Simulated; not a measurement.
Input and command of a calculation (plane waves; scalar-relativistic PAW potentials unless the input names others):

```yaml
crystal:
  lattice:
    - [3.6236018466, 0.0, 0.0]
    - [0.0, 3.6236018466, 0.0]
    - [0.0, 0.0, 4.2114486358]
  atoms:
    - { symbol: Sn, position: [0.0, 0.5, 0.2698187321], spin: 2.0 }
    - { symbol: Sn, position: [0.5, 0.0, 0.7301812679] }
    - { symbol: O, position: [0.5, 0.5, 0.0] }
    - { symbol: O, position: [0.0, 0.0, 0.0] }
basis:
  ecutwfc: 420
kpoints:
  mp_grid: { grid: [12, 12, 10] }
hamiltonian:
  xc: pbe
scf:
  occupations: { method: gaussian, width: 0.1 }
  max_iter: 50
output:
  forces: true
  eigenvalues: true
  stress: true
relax:
  adjacent_minimum: "off"
  f_tol: 0.008
  max_steps: 50
  cell: { stress_tol: 0.08, p_target: 25.0 }
```

```bash
dft run input.yaml --threads 1 --pin off --max-ram 2560MiB --backend cpu --events-out ev --progress --plain --runs-dir out
```

Q: What is wrong with this input?

A: The program refuses it, because of a moment without spin polarisation (crystal.atoms[0].spin: not typed → 2.0). Without that key it is accepted.

Abridged log:
```
Error: inconsistent input (magnetization.spin_polarized): false but per-atom `spin:`, `per_species`, `initial_magnetization`, `magnetic_field`, or `spin_locking` is set
```